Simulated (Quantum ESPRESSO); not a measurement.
**MgTl under changes of volume**

One of the cells (23.877 Å³/atom); the others are scaled copies at fixed shape and fractional positions:

```xyz
2
Lattice="3.6280 0.0000 0.0000 0.0000 3.6280 0.0000 0.0000 0.0000 3.6280" Properties=species:S:1:pos:R:3 pbc="T T T"
Tl    1.8140    1.8140    1.8140
Mg    0.0000    0.0000    0.0000
```

- Program: Quantum ESPRESSO 7.5
- Functional: PBE
- Potentials or basis: SSSP 1.3 efficiency PBE
- Cutoff: 748 eV
- Density cutoff: 5987 eV
- k mesh: 7 × 7 × 7
- Occupations: fermi-dirac, width 0.05 eV
- Spin: no spin polarisation

| volume (Å³/atom) | energy over the lowest point (meV/atom) | pressure (GPa) |
| --- | --- | --- |
| 22.444 | ? | ? |
| 22.922 | 14.48 | 2.9 |
| 23.399 | 6.80 | 1.8 |
| 23.877 | 2.11 | 1.0 |
| 24.354 | 0.00 | 0.1 |
| 24.832 | 0.30 | -0.6 |
| 25.309 | 2.66 | -1.2 |

Task: What does the run at 22.444 Å³/atom give?

Result: Energy over the lowest point 25.40 meV/atom; pressure 4.0 GPa.

Worked out: A Birch-Murnaghan fit of order 3 (a polynomial in V^(-2/3)) to the other rows has its minimum at 24.53 Å³/atom with B0 = V·E''(V) = 39 GPa and B' = 4.9. It gives 25.49 meV/atom at 22.444 Å³/atom, against the run's 25.40, and -dE/dV = 4.3 GPa, against 4.0.

Energies are extrapolated to zero smearing.

Timing: 7 timed runs behind this (PBE single point; inputs of 2 atoms) needed 12 to 19 s of wall time each (median 18 s), on one thread of Arm Neoverse V1. Launch command: `OMP_NUM_THREADS=1 pw.x -in pw.in > pw.out`. The hosts were shared, so the times are rough.
